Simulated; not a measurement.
A relaxation computed with an electronic-structure code, from input to last step.

```yaml
crystal:
  lattice:
    - [6.337276191, 0.0, 0.0053272916]
    - [0.0, 6.7824694073, 0.0]
    - [-0.0551191206, 0.0, 36.1800015508]
  atoms:
    - { symbol: Te, position: [0.0773059095, 0.375, 0.4428176949] }
    - { symbol: Te, position: [0.0773059095, 0.875, 0.4428176949] }
    - { symbol: Te, position: [0.9226940905, 0.125, 0.5571823051] }
    - { symbol: Te, position: [0.9226940905, 0.625, 0.5571823051] }
    - { symbol: Te, position: [0.5680019199, 0.125, 0.4586984926] }
    - { symbol: Te, position: [0.5680019199, 0.625, 0.4586984926] }
    - { symbol: Te, position: [0.4319980801, 0.375, 0.5413015074] }
    - { symbol: Te, position: [0.4319980801, 0.875, 0.5413015074] }
    - { symbol: Mo, position: [0.8172047597, 0.375, 0.5023227394] }
    - { symbol: Mo, position: [0.8172047597, 0.875, 0.5023227394] }
    - { symbol: Mo, position: [0.1827952403, 0.125, 0.4976772606] }
    - { symbol: Mo, position: [0.1827952403, 0.625, 0.4976772606] }
    - { symbol: Zn, position: [0.5, 0.0, 0.0] }
basis:
  ecutwfc: 420
kpoints:
  mp_grid: { grid: [6, 6, 1] }
hamiltonian:
  xc: pbe
  dispersion: d3bj
scf:
  occupations: { method: gaussian, width: 0.1 }
output:
  forces: true
  stress: true
  eigenvalues: true
relax:
  adjacent_minimum: "off"
  f_tol: 0.025
  max_steps: 70
  cell: { stress_tol: 0.12 }
```

```bash
dft run input.yaml --threads 2 --pin off --max-ram 5120MiB --backend cpu --events-out ev --progress --plain --runs-dir out
```

Level of theory: DFT PBE+D3(BJ), scalar-relativistic, plane waves, PAW.

Of 4 frames 4 are shown, positions in Å and forces in eV/Å; the SCF threshold varies from step to step. Steps run on the plane waves of an earlier cell, with a Pulay correction in the pressure. The basis is chosen afresh for the last frame, the zero of the energies, and can be on the way; energy and pressure step there, also at an unchanged geometry. The mark taken_back stands on steps that the optimiser undid.

```xyz
13
Lattice="6.3373 0.0000 0.0053 0.0000 6.7825 0.0000 -0.0551 0.0000 36.1800" Properties=species:S:1:pos:R:3:forces:R:3 pbc="T T T" step=1 free_energy_over_end_meV_per_atom=0.08 pressure_GPa=0.00
Te    0.4655    2.5434   16.0216   -0.0010    0.0000   -0.0070
Te    0.4655    5.9347   16.0216   -0.0010    0.0000   -0.0070
Te    5.8167    0.8478   20.1638    0.0010    0.0000    0.0070
Te    5.8167    4.2390   20.1638    0.0010    0.0000    0.0070
Te    3.5743    0.8478   16.5987   -0.0120    0.0000   -0.0220
Te    3.5743    4.2390   16.5987   -0.0120    0.0000   -0.0220
Te    2.7079    2.5434   19.5866    0.0120    0.0000    0.0220
Te    2.7079    5.9347   19.5866    0.0120    0.0000    0.0220
Mo    5.1512    2.5434   18.1784    0.0500    0.0000    0.0470
Mo    5.1512    5.9347   18.1784    0.0500    0.0000    0.0470
Mo    1.1310    0.8478   18.0069   -0.0500    0.0000   -0.0470
Mo    1.1310    4.2390   18.0069   -0.0500    0.0000   -0.0470
Zn    3.1686    0.0000    0.0027    0.0000    0.0000    0.0000
13
Lattice="6.3280 0.0000 0.0064 0.0000 6.7781 0.0000 -0.0487 0.0000 36.1796" Properties=species:S:1:pos:R:3:forces:R:3 pbc="T T T" step=2 free_energy_over_end_meV_per_atom=0.23 pressure_GPa=-0.01 taken_back
Te    0.4566    2.5418   16.0106    0.0030    0.0000    0.0220
Te    0.4566    5.9309   16.0106    0.0030    0.0000    0.0220
Te    5.8227    0.8473   20.1754   -0.0030    0.0000   -0.0220
Te    5.8227    4.2363   20.1754   -0.0030    0.0000   -0.0220
Te    3.5764    0.8473   16.5996   -0.0140    0.0000    0.0240
Te    3.5764    4.2363   16.5996   -0.0140    0.0000    0.0240
Te    2.7029    2.5418   19.5865    0.0140    0.0000   -0.0240
Te    2.7029    5.9309   19.5865    0.0140    0.0000   -0.0240
Mo    5.1561    2.5418   18.1918   -0.0690    0.0000   -0.1080
Mo    5.1561    5.9309   18.1918   -0.0690    0.0000   -0.1080
Mo    1.1232    0.8473   17.9942    0.0690    0.0000    0.1080
Mo    1.1232    4.2363   17.9942    0.0690    0.0000    0.1080
Zn    3.1640    0.0000    0.0032    0.0000    0.0000    0.0000
13
Lattice="6.3297 0.0000 0.0056 0.0000 6.7823 0.0000 -0.0535 0.0000 36.1772" Properties=species:S:1:pos:R:3:forces:R:3 pbc="T T T" step=3 free_energy_over_end_meV_per_atom=-0.01 pressure_GPa=0.00
Te    0.4623    2.5434   16.0165    0.0030    0.0000    0.0010
Te    0.4623    5.9345   16.0165    0.0030    0.0000    0.0010
Te    5.8138    0.8478   20.1663   -0.0030    0.0000   -0.0010
Te    5.8138    4.2389   20.1663   -0.0030    0.0000   -0.0010
Te    3.5711    0.8478   16.5962   -0.0020    0.0000    0.0010
Te    3.5711    4.2389   16.5962   -0.0020    0.0000    0.0010
Te    2.7051    2.5434   19.5866    0.0020    0.0000   -0.0010
Te    2.7051    5.9345   19.5866    0.0020    0.0000   -0.0010
Mo    5.1494    2.5434   18.1811    0.0000    0.0000    0.0030
Mo    5.1494    5.9345   18.1811    0.0000    0.0000    0.0030
Mo    1.1267    0.8478   18.0018    0.0000    0.0000   -0.0030
Mo    1.1267    4.2389   18.0018    0.0000    0.0000   -0.0030
Zn    3.1648    0.0000    0.0028    0.0000    0.0000    0.0000
13
Lattice="6.3297 0.0000 0.0056 0.0000 6.7823 0.0000 -0.0535 0.0000 36.1772" Properties=species:S:1:pos:R:3:forces:R:3 pbc="T T T" step=4 free_energy_over_end_meV_per_atom=0.00 pressure_GPa=0.00
Te    0.4623    2.5434   16.0165    0.0030    0.0000    0.0010
Te    0.4623    5.9345   16.0165    0.0030    0.0000    0.0010
Te    5.8138    0.8478   20.1663   -0.0030    0.0000   -0.0010
Te    5.8138    4.2389   20.1663   -0.0030    0.0000   -0.0010
Te    3.5711    0.8478   16.5962   -0.0020    0.0000    0.0010
Te    3.5711    4.2389   16.5962   -0.0020    0.0000    0.0010
Te    2.7051    2.5434   19.5866    0.0020    0.0000   -0.0010
Te    2.7051    5.9345   19.5866    0.0020    0.0000   -0.0010
Mo    5.1494    2.5434   18.1811    0.0000    0.0000    0.0030
Mo    5.1494    5.9345   18.1811    0.0000    0.0000    0.0030
Mo    1.1267    0.8478   18.0018    0.0000    0.0000   -0.0030
Mo    1.1267    4.2389   18.0018    0.0000    0.0000   -0.0030
Zn    3.1648    0.0000    0.0028    0.0000    0.0000    0.0000
```

It took 11 min on 2 threads of Arm Neoverse V1, with other jobs on the host, peak memory 4.1 GiB.